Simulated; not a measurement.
Write the native input for the program that does the following.

| Property | Result |
| --- | --- |
| Task | band structure |
| Functional | r2SCAN |
| Potentials or basis | all-electron LAPW, scalar-relativistic |
| Cutoff | 350 eV (chosen from the basis error) |
| Basis error allowed | 0.002 eV/atom |
| k mesh | 7 × 7 × 7 |
| Occupations | fermi-dirac, width 0.05 eV |
| Spin | no spin polarisation |

Crystal: SrNbO3.

```
CELL_PARAMETERS angstrom
4.06969 0.00000 0.00000
0.00000 4.06969 0.00000
0.00000 0.00000 4.06969
ATOMIC_POSITIONS crystal
Nb 0.00000 0.00000 0.00000
Sr 0.50000 0.50000 0.50000
O 0.50000 0.00000 0.00000
O 0.00000 0.00000 0.50000
O 0.00000 0.50000 0.00000
```

The cell comes from a database or a generator and needn't be the stable form of this composition.

The input as run:

input.yaml

```yaml
crystal:
  lattice:
    - [4.0696897567, 0.0, 0.0]
    - [0.0, 4.0696897567, 0.0]
    - [0.0, 0.0, 4.0696897567]
  atoms:
    - { symbol: Nb, position: [0.0, 0.0, 0.0] }
    - { symbol: Sr, position: [0.5, 0.5, 0.5] }
    - { symbol: O, position: [0.5, 0.0, 0.0] }
    - { symbol: O, position: [0.0, 0.0, 0.5] }
    - { symbol: O, position: [0.0, 0.5, 0.0] }
kpoints:
  mp_grid: { grid: [7, 7, 7] }
  band_path:
    path:
      - [0.0, 0.0, 0.0]
      - [0.0, 0.5, 0.0]
      - [0.5, 0.5, 0.0]
      - [0.0, 0.0, 0.0]
      - [0.5, 0.5, 0.5]
      - [0.0, 0.5, 0.0]
    npoints: 12
scf:
  occupations: { method: fermi_dirac, width: 0.05 }
hamiltonian:
  xc: r2scan
  pseudopotentials: { kind: all_electron, lapw: { basis_error: 0.002 } }
output:
  forces: true
  stress: true
  eigenvalues: true
```

Potentials or basis: all-electron LAPW, scalar-relativistic.

Run with:

```sh
$ dft run input.yaml --threads 4 --pin off --max-ram 12288MiB --backend cpu --events-out ev --progress --plain --runs-dir out
```

Results of the run:

```yaml
Pressure: -4.5 GPa
Band_gap_along_the_path: none (metal or under the smearing width)
```

Caveat: an odd number of electrons without spin polarisation forces a metal; a magnetic or distorted state may lie lower.

Wall time 19 s on 4 threads of Arm Neoverse V2 (shared host), peak memory 0.56 GiB.
